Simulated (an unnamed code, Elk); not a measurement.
**Re: Fourier components of the all-electron density**

```xyz
1
Lattice="0.0000 1.9750 1.9750 1.9750 0.0000 1.9750 1.9750 1.9750 0.0000" Properties=species:S:1:pos:R:3 pbc="T T T"
Re    0.0000    0.0000    0.0000
```

The cell comes from COD entry 1534939, which wasn't checked; take it as a given geometry.

No spin–orbit coupling, which matters for the heavy atoms here.

All numbers below come from Elk 11.2.3 with local patches, DFT, PBE, all-electron APW+lo, Dirac cores, scalar-relativistic bands.

Settings: a Γ-centred 12×12×12 k mesh, Fermi–Dirac smearing of 0.0816 eV, R·Kmax = 8 on the mean sphere radius, lmax = 10, no spin polarisation; the unnamed code's LAPW agrees with Elk's plain run of this crystal in finding no gap (where the two part, Elk's levels and gaps are left out).

|F| is in electrons for the cell listed above (1 atom), for atoms at rest (no thermal factor, no anomalous dispersion); h k l refer to that cell's reciprocal vectors, one member of each set of equal d and |F|.

List the first reflections with d and |F|.


| h k l | count | d (Å) | sin θ/λ (1/Å) | F modulus (e) |
| --- | --- | --- | --- | --- |
| 1 0 0 | 8 | 2.2805 | 0.219 | 61.74 |
| 0 1 1 | 6 | 1.9750 | 0.253 | 59.26 |
| 1 -1 0 | 12 | 1.3965 | 0.358 | 52.47 |
| 1 -1 1 | 24 | 1.1910 | 0.420 | 48.74 |
| 0 0 2 | 8 | 1.1403 | 0.438 | 47.73 |
| 2 2 0 | 6 | 0.9875 | 0.506 | 44.02 |
| 2 -1 0 | 24 | 0.9062 | 0.552 | 41.82 |
| 1 2 -1 | 24 | 0.8832 | 0.566 | 41.13 |
| 3 1 0 | 24 | 0.8063 | 0.620 | 38.74 |
| 1 -2 -2 | 24 | 0.7602 | 0.658 | 37.16 |
| 3 3 3 | 8 | 0.7602 | 0.658 | 37.19 |
| 2 0 -2 | 12 | 0.6983 | 0.716 | 34.92 |
| 1 -2 2 | 48 | 0.6677 | 0.749 | 33.72 |
| 1 1 4 | 24 | 0.6583 | 0.759 | 33.35 |
| 0 3 3 | 6 | 0.6583 | 0.759 | 33.34 |
| 3 2 -1 | 24 | 0.6245 | 0.801 | 31.94 |
| 4 3 4 | 24 | 0.6024 | 0.830 | 30.99 |
| 2 -2 -2 | 24 | 0.5955 | 0.840 | 30.68 |

What is F(000)?

The number of electrons in the cell, 75.

Wall time: unnamed code, 32 s on one thread of AMD EPYC 7R43 (Zen 3). The unnamed code was a development build.
